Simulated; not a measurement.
**Trigonal deformation path in TiAl$_{3}$**

Method: DFT PBEsol, scalar-relativistic, plane waves, PAW. Settings: plane waves to 420 eV, k-mesh 14×14×14 (Γ-centred), Gaussian smearing 0.15 eV. No spin polarisation. Energies are free energies at this smearing, counted from the undisturbed cell; pressure is positive in compression.

Reference structure (relaxed at this level; this form isn't the usual structure):

```
Ti Al
1.0
     3.94834    0.00000    0.00000
     0.00000    3.94834    0.00000
     0.00000    0.00000    3.94834
Ti Al
1 3
Direct
  0.00000 0.00000 0.00000
  0.50000 0.50000 0.00000
  0.50000 0.00000 0.50000
  0.00000 0.50000 0.50000
```

At fixed volume and fractional coordinates, lengths along (0.577, 0.577, 0.577) are scaled against those across it; ρ is that ratio over its starting value. The cell is metallic on the mesh throughout. At ρ = 0.500 the cell becomes cubic (Im-3m), and there the slope of the energy vanishes by symmetry.

Task: Over the sampled range (0.500 to 2.000), is the undisturbed cell the lowest point?

Result: Yes, every other sampled point lies higher.

The scan:

| ρ | ΔE (meV/atom) |
| --- | --- |
| 0.500 | 1176.2 |
| 0.600 | 984.9 |
| 0.710 | 575.1 |
| 0.850 | 140.3 |
| 0.930 | 28.2 |
| 1.000 | 0.0 |
| 1.080 | 31.4 |
| 1.200 | 177.7 |
| 1.410 | 637.9 |
| 1.700 | 1581.2 |
| 2.000 | 2844.7 |

Cost: 11 runs of about 1.2 core-minutes in all, on Intel Xeon 6975P-C (Granite Rapids) (shared hosts).